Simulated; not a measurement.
The system is YN.

```xyz
2
Lattice="0.0000 2.6480 2.6480 2.6480 0.0000 2.6480 2.6480 2.6480 0.0000" Properties=species:S:1:pos:R:3 pbc="T T T"
Y     0.0000    0.0000    0.0000
N     1.3240    1.3240    1.3240
```

The cell comes from a database or a generator and needn't be the stable form of this composition.

Base run:

| Property | Result |
| --- | --- |
| Program | unnamed code |
| Functional | PBE0 |
| Potentials or basis | built-in PAW |
| Cutoff | 420 eV |
| Density cutoff | 1680 eV |
| k mesh | 5 × 5 × 5 |
| Occupations | fermi-dirac, width 0.05 eV |
| Spin | no spin polarisation |

Its results: band gap on the k mesh 3.92 eV, indirect (least direct gap 4.27 eV).

Question: The run is repeated on the same cell with these changes: functional from PBE0 to HSE06. What comes out?

Answer: Band gap on the k mesh 3.23 eV, indirect (least direct gap 3.55 eV).

Caveats: the k mesh misses the band edges, so the gap on the mesh is wider than the one along the path.

Not every run made on this cell is shown here.

Wall time of the runs with 2 atoms in the input: HSE06 band structure, 29 s; PBE0 band structure, 49 s. They ran on one NVIDIA H100 GPU, with 2 threads of AMD EPYC 7R13 (Zen 3). Each time covers all that its run computed. The hosts were shared, and the program was a development build.
